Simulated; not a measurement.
Crystal: LuNiC2.

```
Lu Ni C
1.0
     3.44770    0.00000    0.00000
     0.00000    2.22836    2.95700
     0.00000   -2.22836    2.95700
Lu Ni C
1 1 2
Direct
  0.00000 0.99823 0.99823
  0.50000 0.38891 0.38891
  0.50000 0.54479 0.85307
  0.50000 0.85307 0.54479
```

The cell is a database's computed one.

Base run:

- Program: an electronic-structure code
- Functional: r2SCAN
- Potentials or basis: all-electron LAPW, scalar-relativistic
- Cutoff: 513 eV
- Density cutoff: 2050 eV
- Basis error allowed: 0.002 eV/atom
- k mesh: 8 × 8 × 8
- Occupations: fermi-dirac, width 0.05 eV
- Spin: collinear spin, ferromagnetic start
- Starting moments: [0.0, 1.0, 0.0, 0.0] μB

Its results: pressure 0.7 GPa; net moment 0.00 μB per cell; largest force 0.099 eV/Å.

**Question.** The run is repeated on the same cell with these changes: functional from r2SCAN to PBEsol. What comes out?

**Answer.** Pressure -2.4 GPa; net moment 0.00 μB per cell; largest force 0.162 eV/Å.

Not every run made on this cell is shown here.

Wall-clock times with 4 atoms in the input: PBEsol band structure, 3.4 min; r2SCAN band structure, 4 min. They ran on 4 threads of Arm Neoverse V1. Each time covers all that its run computed. The hosts were shared, and the program was a development build.
